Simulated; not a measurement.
# K2S (Fm-3m): comparison of functionals at one structure

How far apart do the functionals lie for K2S (Fm-3m) at one structure? Aim: a comparison of functionals at one structure, for K2S (Fm-3m), run from a script.

Computed with the Python package of the program. The levels of theory stand in the script.

## Step 1: The system

Symmetry: Fm-3m, No. 225, cubic system. The conventional cell has a = 7.391 Å, b = 7.391 Å, c = 7.391 Å, α = 90.00°, β = 90.00°, γ = 90.00°. K (site symmetry -43m) is surrounded by 4 S at 3.20 Å. S (site symmetry m-3m) is surrounded by 8 K at 3.20 Å.

No structure file is read: the coordinates are typed or built in the script.

## Step 2: The code

Input file run_xc.py:

```python
from dataclasses import dataclass

import dft as az
from tabulate import tabulate


@dataclass
class Settings:
    extra_bands: int = 16
    occupations: str = 'fixed'


opts = Settings()

xtal = (
    az.Lattice.from_parameters(5.226226, 5.226226, 5.226226, alpha=60.0, beta=60.0, gamma=60.0)
    .atom('K', (0.25, 0.25, 0.25))
    .atom('K', (0.75, 0.75, 0.75))
    .atom('S', (0.0, 0.0, 0.0))
)

calc = (
    xtal.calculation()
    .mixing('broyden', preconditioner='local_kerker')
    .scf(extra_bands=opts.extra_bands, lower_state_search='standard')
    .kpoints(6, center='monkhorst-pack')
    .occupations(opts.occupations)
    .forces()
    .stress()
)

rows = []
for value in ['revpbe', 'rpbe', 'pbe', 'blyp']:
    summary = calc.functional(value).run(threads=1, pin='off').report
    rows.append((value, summary['free_energy_ev'] / len(summary['lattice']['sites']), summary['n_iterations'], sum(summary['stress_gpa'][i][i] for i in range(3)) / 3, max(abs(f) for row in summary['forces_ev_ang'] for f in row), summary['n_kpoints']))

print(tabulate(rows, headers=['functional', 'F/atom (eV)', 'iterations', 'P (GPa)', 'max component (eV/A)', 'k-points'], floatfmt='.4f', tablefmt='github'))
```

## Step 3: The input behind the calls

The engine receives this input (first run):

```yaml
crystal:
  lattice:
    a: 5.226226
    b: 5.226226
    c: 5.226226
    alpha: 60.0
    beta: 60.0
    gamma: 60.0
  atoms:
    - { symbol: K, position: [0.25, 0.25, 0.25] }
    - { symbol: K, position: [0.75, 0.75, 0.75] }
    - { symbol: S, position: [0.0, 0.0, 0.0] }
kpoints:
  mp_grid:
    grid: [6, 6, 6]
    shift: [0.5, 0.5, 0.5]
hamiltonian:
  xc: revpbe
scf:
  n_extra_bands: 16
  lower_state_search: standard
  mixing:
    algorithm: broyden
    preconditioner: local_kerker
  occupations:
    method: fixed
output:
  forces: true
  stress: true
```

## Step 4: Launch

Command:

```sh
$ python run_xc.py
```

The program printed:

```text
DeckWarning: basis.ecutwfc = 420 eV, auto-derived from the records' recommended cutoffs: set by K (normal level)
DeckWarning: crystal.symmetry: narrowed to the stabiliser of the k-point mesh — unitary ops 48 → 12; excluded 36 operations that carry a point of the 6×6×6 mesh (shift [0.5, 0.5, 0.5]) off the mesh (the run samples exactly the mesh kpoints.mp_grid names, as [...]
| functional   |   F/atom (eV) |   iterations |   P (GPa) |   max component (eV/A) |   k-points |
|--------------|---------------|--------------|-----------|------------------------|------------|
| revpbe       |    -1329.8185 |            7 |    1.5510 |                 0.0000 |         28 |
| rpbe         |    -1330.9418 |            7 |    1.7866 |                 0.0000 |         28 |
| pbe          |    -1326.9515 |            5 |    0.5652 |                 0.0000 |         28 |
| blyp         |    -1332.3878 |            7 |    1.3919 |                 0.0000 |         28 |
```

(Warnings from the package without file and line, shortened.)

It took 18 s on 1 thread of Arm Neoverse N1, shared host; peak memory 0.42 GiB.

## Step 5: What changed from run to run

The engine's inputs for the other runs:

Run 2, against run 1:

```diff
@@ -18 +18 @@
-  xc: revpbe
+  xc: rpbe
```

Run 3, against run 1:

```diff
@@ -18 +18 @@
-  xc: revpbe
+  xc: pbe
```

Run 4, against run 1:

```diff
@@ -18 +18 @@
-  xc: revpbe
+  xc: blyp
```

## Step 6: The runs side by side

One row for each of the 4 runs:

| run | functional | energy (eV/atom) | pressure (GPa) | gap on the mesh (eV) | SCF cycles | CPU time (s) |
| --- | --- | --- | --- | --- | --- | --- |
| 1 | revpbe | -1329.8185 | 1.55 | 2.78 | 7 | 4.4 |
| 2 | rpbe | -1330.9418 | 1.79 | 2.81 | 7 | 4.4 |
| 3 | pbe | -1326.9515 | 0.57 | 2.55 | 5 | 3.9 |
| 4 | blyp | -1332.3878 | 1.39 | 2.57 | 7 | 4.6 |

Totals under unlike functionals or potentials can't be compared directly.

## Step 7: What came out

| quantity | value |
| --- | --- |
| runs compared | 4 |
| pressure at this cell | 0.6 (pbe) to 1.8 GPa (rpbe) |
| gap on the mesh | 2.55 (pbe) to 2.81 eV (rpbe) |

**Reading.** From lowest to highest: PBE (0.6 GPa), BLYP (1.4 GPa), revPBE (1.6 GPa) and RPBE (1.8 GPa). At a fixed cell a lower pressure usually means a smaller equilibrium volume, so PBE prefers the smallest cell and RPBE the largest. Gaps by band count in the reports: revPBE 2.78 eV, RPBE 2.81 eV, PBE 2.55 eV and BLYP 2.57 eV (Kohn-Sham values on this mesh, as a rule under measured gaps). Forces vanish by symmetry here and test nothing. Pressure is positive in compression. Total energies of different functionals can't be compared; pressures, moments and gaps at this one structure can.
